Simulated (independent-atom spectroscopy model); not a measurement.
# K₂PdCl₄: neutron scattering length density

Material: K₂PdCl₄, density 2.668 g/cm³ (from a cell in the Crystallography Open Database). Computed from tabulated neutron scattering lengths and cross sections; absorption goes as the wavelength, and magnetic scattering is left out.

Input settings:

```yaml
task: "neutron"
elements: ["K", "Pd", "Cl"]
counts: [2, 1, 4]
density: 2.668   # g/cm^3
wavelength: 10.0   # A
hydrogen: "none present"
```

Wavelength 10 Å.

| Item | Value |
| --- | --- |
| Scattering length density | 2.54 × 10⁻⁶ Å⁻² |
| Critical q | 0.0113 Å⁻¹ |
| Absorption coefficient | 3.97 cm⁻¹ |
| Incoherent coefficient | 0.107 cm⁻¹ |
| N × coherent cross section (no crystal structure) | 0.265 cm⁻¹ |
| 1/e length, absorption and incoherent | 2.45 mm |
| X-ray scattering length density at Cu Kα (rₑNΣf₁, Henke) | 21.4 × 10⁻⁶ Å⁻² |
